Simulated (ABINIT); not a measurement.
Crystal: YSb.

```
Sb Y
1.0
     0.00000    3.09500    3.09500
     3.09500    0.00000    3.09500
     3.09500    3.09500    0.00000
Sb Y
1 1
Direct
  0.00000 0.00000 0.00000
  0.50000 0.50000 0.50000
```

* Program: ABINIT 10.8.3 (patched build)
* Task: relaxation of cell and atoms
* Functional: PBEsol
* Potentials or basis: PseudoDojo NC SR PBEsol v0.4.1 standard
* Cutoff: 1088 eV
* k mesh: 6 × 6 × 6
* Occupations: fermi-dirac, width 0.05 eV
* Spin: no spin polarisation

At the start: pressure -2.1 GPa; volume 29.65 Å³/atom.

How do energy, volume and symmetry change on relaxing?

Over 4 steps the energy falls by 6.9 meV/atom and the volume is 28.63 Å³/atom (-3.4 %); space group Fm-3m (No. 225, to 0.05 Å).

Step by step:
| step | energy change (eV) | largest force (eV/Å) | pressure (GPa) | volume (Å³) |
| --- | --- | --- | --- | --- |
| 1 | 0.0000 | 0.0000 | -2.11 | 59.29 |
| 2 | -0.0046 | 0.0000 | -1.74 | 58.91 |
| 3 | -0.0138 | 0.0000 | 0.08 | 57.18 |
| 4 | -0.0138 | 0.0000 | 0.00 | 57.25 |

Final structure:
```
Sb Y
1.0
     0.00000    3.05903    3.05903
     3.05903    0.00000    3.05903
     3.05903    3.05903    0.00000
Sb Y
1 1
Cartesian
  0.0000 0.0000 0.0000
  3.0590 3.0590 3.0590
```

Timing: a run of the PBEsol cell relaxation behind this (2 atoms in its input) took 1.8 min on 4 MPI ranks of AMD EPYC 7R43 (Zen 3). Command: `mpirun --bind-to none -np 4 abinit run.abi > log 2>&1`. The host was shared, so the time is rough.
